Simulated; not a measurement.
Here is a calculation.

input.yaml

```yaml
crystal:
  lattice:
    - [0.0, 2.6555, 2.6555]
    - [2.6555, 0.0, 2.6555]
    - [2.6555, 2.6555, 0.0]
  atoms:
    - { symbol: Ac, position: [0.0, 0.0, 0.0] }
hamiltonian:
  xc: revpbe
  pseudopotentials: { kind: paw }
kpoints:
  mp_grid: { grid: [9, 9, 9] }
  band_path:
    path:
      - [[0.0, 0.0, 0.0], [0.5, 0.0, 0.5], [0.5, 0.25, 0.75], [0.375, 0.375, 0.75], [0.0, 0.0, 0.0], [0.5, 0.5, 0.5], [0.625, 0.25, 0.625], [0.5, 0.25, 0.75], [0.5, 0.5, 0.5], [0.375, 0.375, 0.75]]
      - [[0.625, 0.25, 0.625], [0.5, 0.0, 0.5]]
    npoints: 14
scf:
  occupations: { method: fermi_dirac, width: 0.05 }
  n_extra_bands: 6
output:
  forces: true
  stress: true
  eigenvalues: true
  fatbands: false
  write_density: true
  write_potential: true
  elf: true
  volumetric_format: npy
```

Potentials or basis: built-in PAW earlier set.

Run with:

```console
$ dft run input.yaml --threads 2 --pin off --max-ram 5632MiB --backend cpu --events-out ev --progress --plain --runs-dir out
```

(1) What does it give for the band gap on the k mesh?

(2) What does it give for the pressure?

Results:

(1) none (metal or under the smearing width).

(2) 7.1 GPa.

Caveat: spin-orbit coupling is left out, which moves the levels of the heavy elements; the PAW data sets come from PBE, with cores solved anew for the run's functional, which leaves a small shift of forces and pressure.

The revPBE band structure behind this took 1 s on 2 threads of AMD EPYC 9R45 (Zen 5), with a peak memory of 0.45 GiB. The host was shared, so the time is rough. The program was a development build.
